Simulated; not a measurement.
**TiAl3: the effect of functional**

The system is TiAl3.

```
Ti Al
1.0
    -1.92376    1.92376    4.30902
     1.92376   -1.92376    4.30902
     1.92376    1.92376   -4.30902
Ti Al
1 3
Direct
  0.00000 0.00000 0.00000
  0.25000 0.75000 0.50000
  0.75000 0.25000 0.50000
  0.50000 0.50000 0.00000
```

The cell comes from a database or a generator and needn't be the stable form of this composition.

The cell isn't the ideal one: volume scaled by 1.02.

Alike in all runs:

* Program: an electronic-structure code
* Task: single point
* Potentials or basis: all-electron LAPW, scalar-relativistic
* Cutoff: 193 eV (chosen from the basis error)
* Basis error allowed: 0.002 eV/atom
* k mesh: 10 × 10 × 10
* Occupations: fermi-dirac, width 0.05 eV
* Spin: no spin polarisation

Question: One run gave: pressure -2.0 GPa. Which functional did it use?
A. r2SCAN
B. LDA
C. PBEsol

Answer: A.

```csv
functional,pressure (GPa)
LDA,-5.5
PBEsol,-2.6
r2SCAN,-2.0
```

Timing: 3 timed runs behind this (inputs of 4 atoms) took 45 to 51 s of wall time each, on 2 threads of Intel Xeon at 2.5 GHz (Skylake/Cascade Lake). The hosts were shared, so the times are rough. The program was a development build.
